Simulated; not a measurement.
Input and command of a calculation (plane waves; scalar-relativistic PAW potentials unless the input names others):

```yaml
crystal:
  lattice:
    - [2.6441947898, -5.5504872532, -0.0018520502]
    - [2.6441947898, 5.5504872532, -0.0018520502]
    - [-2.0458115489, 0.0, 5.428786111]
  atoms:
    - { symbol: Mo, position: [0.9416807278, 0.0583192722, 0.25] }
    - { symbol: Mo, position: [0.0583192722, 0.9416807278, 0.75] }
    - { symbol: P, position: [0.1836241814, 0.3745801374, 0.6825901494] }
    - { symbol: P, position: [0.6254198626, 0.8163758186, 0.8174098506] }
    - { symbol: P, position: [0.8163758186, 0.6254198626, 0.3174098506] }
    - { symbol: P, position: [0.3745801374, 0.1836241814, 0.1825901494] }
    - { symbol: P, position: [0.0564145403, 0.4978407364, 0.1894612879] }
    - { symbol: P, position: [0.5021592636, 0.9435854597, 0.3105387121] }
    - { symbol: P, position: [0.9435854597, 0.5021592636, 0.8105387121] }
    - { symbol: P, position: [0.4978407364, 0.0564145403, 0.6894612879] }
basis:
  ecutwfc: 420
kpoints:
  mp_grid: { grid: [8, 8, 8] }
hamiltonian:
  xc: pbe
  hubbard: { sites: [{ species: P, l: f, u_eff: 4.0 }] }
scf:
  occupations: { method: gaussian, width: 0.1 }
  max_iter: 75
output:
  forces: true
  eigenvalues: true
  stress: true
```

```bash
dft run input.yaml --threads 2 --pin off --max-ram 5120MiB --backend cpu --events-out ev --progress --plain --runs-dir out
```

Task: What is wrong with this input?

Result: The program refuses it, because of a U on a shell that isn't there (hamiltonian.hubbard: not typed → {"sites": [{"species": "P", "l": "f", "u_eff": 4.0}]}). Without that key it is accepted.

Abridged log:
```
Error: inconsistent input (hamiltonian.hubbard.sites[].l, hamiltonian.hubbard.sites[].shell): the file of P doesn't list 4f, and it can't be added: PBE doesn't bind the shell 4f of the free atom, whose level lies at +1.11 eV. Type an atom or ion with it (hamiltonian.pseudopotentials.projection_atoms), take another file or name another shell
```

Cost: 1 run of about 0.005 core-minutes, on Intel Xeon Processor @ 2.50GHz (Skylake/Cascade Lake) (shared hosts).